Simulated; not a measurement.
## From the elastic tensor of ZrS at 25 GPa (stress–strain coefficients) to moduli and sound speeds

Theory: DFT PBE, scalar-relativistic, plane waves, PAW. Cutoff 420 eV, 14×14×14 k-points (Γ-centred), Fermi-Dirac smearing of 0.15 eV. No spin polarisation.

It takes space group Fm-3m (No. 225, cubic). The conventional cell has a = 4.995 Å, b = 4.995 Å, c = 4.995 Å, α = 90.00°, β = 90.00°, γ = 90.00°. Around Zr (site symmetry m-3m) lie 6 S at 2.50 Å. S (site symmetry m-3m) is surrounded by 6 Zr at 2.50 Å.

In a metal, frequencies and elastic constants depend on the k mesh and the smearing, soft modes and shear constants most. Other phases may be more stable at this pressure. A semilocal functional can close a gap that the real compound has.

Relaxed-ion constants (GPa, on the Cartesian axes of the calculation):
C11 = 564.7, C12 = 70.5, C13 = 70.5, C22 = 564.7, C23 = 70.5, C33 = 564.7, C44 = 26.6, C55 = 26.6, C66 = 26.6 GPa; the others vanish.

Density 6.569 g/cm³; 2 atoms in 31.16 Å³.

The values that follow are for a polycrystal of randomly turned grains, by Hill's mean where one number stands. In a crystal this anisotropic the Voigt and Reuss bounds lie far apart, so Hill's mean and the sound speeds and Debye temperature from it are rough.

| Quantity | Value |
| --- | --- |
| Bulk modulus, Voigt / Reuss / Hill | 235.3 / 235.3 / 235.3 GPa |
| Shear modulus, Voigt / Reuss / Hill | 114.8 / 41.4 / 78.1 GPa |
| Young's modulus | 211 GPa |
| Poisson ratio | 0.351 |
| Pugh ratio B/G | 3.01 |
| Universal anisotropy index | 8.87 |
| Longitudinal and transverse sound speeds | 7188 and 3448 m/s |
| Debye temperature from the mean sound speed | 462 K |

Cost: 1 run of about 2.2 core-minutes, on Intel Xeon Processor @ 2.50GHz (Skylake/Cascade Lake) (shared hosts).

Compressed rocksalt ZrS is very stiff when strained along the cube axes but yields easily to shear of the cube faces, with C11 at 564.7 GPa against 26.6 GPa for C44. Axial strain changes the length of the Zr–S contacts directly, working against Zr d–S p σ overlap and short-range repulsion. The C44 shear leaves these lengths unchanged to first order and mainly bends the bond angles, which costs far less.

The excess of C12 over C44 shouldn't be read as a sign of metallic bonding: for central forces under hydrostatic load, these coefficients should differ by twice the pressure, and the calculated gap is close to that. All the cubic stability conditions are met, so the lattice resists small homogeneous strains at this pressure, though phonon instabilities at finite wavevector remain possible. The Pugh ratio falls on the ductile side with either shear bound, but this empirical criterion doesn't establish actual plasticity, which depends on dislocation motion and cleavage.
